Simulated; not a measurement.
**Convergence of Al3GaN4 with the plane-wave cutoff**

Computed with DFT PBE, scalar-relativistic, plane waves, PAW.

```cif
data_structure
_symmetry_space_group_name_H-M 'P 1'
_symmetry_Int_Tables_number 1
_cell_length_a 5.0667
_cell_length_b 3.1037
_cell_length_c 5.3968
_cell_angle_alpha 90.918
_cell_angle_beta 89.151
_cell_angle_gamma 90.047
_cell_volume 84.85
loop_
_atom_site_label
_atom_site_type_symbol
_atom_site_fract_x
_atom_site_fract_y
_atom_site_fract_z
_atom_site_occupancy
Al1 Al 0.48598 0.52461 0.17113 1
Al2 Al 0.01133 0.48122 0.83696 1
Al3 Al 0.99897 0.98901 0.34053 1
Ga1 Ga 0.46519 0.97574 0.66491 1
N1 N 0.10564 0.04372 0.67881 1
N2 N 0.12646 0.48234 0.17406 1
N3 N 0.62064 0.47467 0.86754 1
N4 N 0.62148 0.99299 0.34844 1
```

| Quantity | Value |
| --- | --- |
| Γ-centred k-mesh | 6×8×4 |
| occupation rule | Gaussian smearing, 0.02 eV |
| spin treatment | unpolarised |
| valence charge of the PAW sets | Al 3, Ga 13, N 5 |

The atoms stay fixed while the plane-wave cutoff is varied. ΔE is the energy extrapolated to zero smearing, less that of the reference run (600 eV). The cell was strained and its atoms displaced at random, so that forces don't vanish. Pressure is positive in compression and holds a correction for the finite cutoff (Pulay stress).

Times are rough; the reference took 42 s on 2 threads of Intel(R) Xeon(R) Processor @ 2.50GHz (Skylake/Cascade Lake) (shared host), peak memory 0.6 GiB.

Task: One run gave ΔE = 2851 meV/atom and P = 20.02 GPa. Which plane-wave cutoff did it use, of 200, 250, 300, 350, 420?

Result: 200 eV. All runs:

| cutoff (eV) | ΔE (meV/atom) | P (GPa) | largest change of a force component (eV/Å) | gap on mesh (eV) | plane waves at Γ | wall time (s) |
| --- | --- | --- | --- | --- | --- | --- |
| 200 | 2851 | 20.02 | 0.697 | 2.335 | 555 | 13 |
| 250 | 717 | 15.24 | 0.661 | 2.590 | 761 | 17 |
| 300 | 157 | 10.95 | 0.145 | 2.771 | 1017 | 18 |
| 350 | 34.9 | 10.42 | 0.019 | 2.791 | 1261 | 20 |
| 420 | 2.81 | 10.58 | 0.002 | 2.802 | 1661 | 25 |
| 600 | 0.00 | 10.57 | 0.000 | 2.803 | 2813 | 42 |